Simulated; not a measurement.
# CuPt under changes of volume

One of the cells (13.644 Å³/atom); the others are scaled copies at fixed shape and fractional positions:

```xyz
2
Lattice="1.3623 0.7865 4.2445 -1.3623 0.7865 4.2445 0.0000 -1.5730 4.2445" Properties=species:S:1:pos:R:3 pbc="T T T"
Pt    0.0000    0.0000    6.3667
Cu    0.0000    0.0000    0.0000
```

The cell comes from a database or a generator and needn't be the stable form of this composition.

| Property | Result |
| --- | --- |
| Program | unnamed code |
| Functional | PBE |
| Potentials or basis | built-in PAW |
| Cutoff | 420 eV (not typed: the program's choice for these potentials) |
| k mesh | 11 × 11 × 11 |
| Occupations | fermi-dirac, width 0.05 eV |
| Spin | no spin polarisation |

```csv
volume (Å³/atom),energy over the lowest point (meV/atom),pressure (GPa)
12.825,73.43,21.9
13.098,41.48,15.8
13.371,19.32,10.4
13.644,?,?
13.916,0.00,1.3
14.189,0.97,-2.4
14.462,7.96,-5.7
```

Q: What does the run at 13.644 Å³/atom give?

A: Energy over the lowest point 5.83 meV/atom; pressure 5.6 GPa.

Worked out: A Birch-Murnaghan fit of order 3 (a polynomial in V^(-2/3)) to the other rows has its minimum at 14.01 Å³/atom with B0 = V·E''(V) = 196 GPa and B' = 5.2 at fixed shape and positions, which overstates the stiffness. It gives 5.82 meV/atom at 13.644 Å³/atom, against the run's 5.83, and -dE/dV = 5.6 GPa, against 5.6.

Energies are extrapolated to zero smearing.

Timing: 7 timed runs behind this (PBE single point; inputs of 2 atoms) took 1.9 to 3.2 s of wall time each (median 2 s), on 2 threads of Arm Neoverse V2. Launch command: `dft run input.yaml --threads 2 --pin off --max-ram 5120MiB --backend cpu --events-out ev --progress --plain --runs-dir out`. The hosts were shared, so the times are rough. The program was a development build.
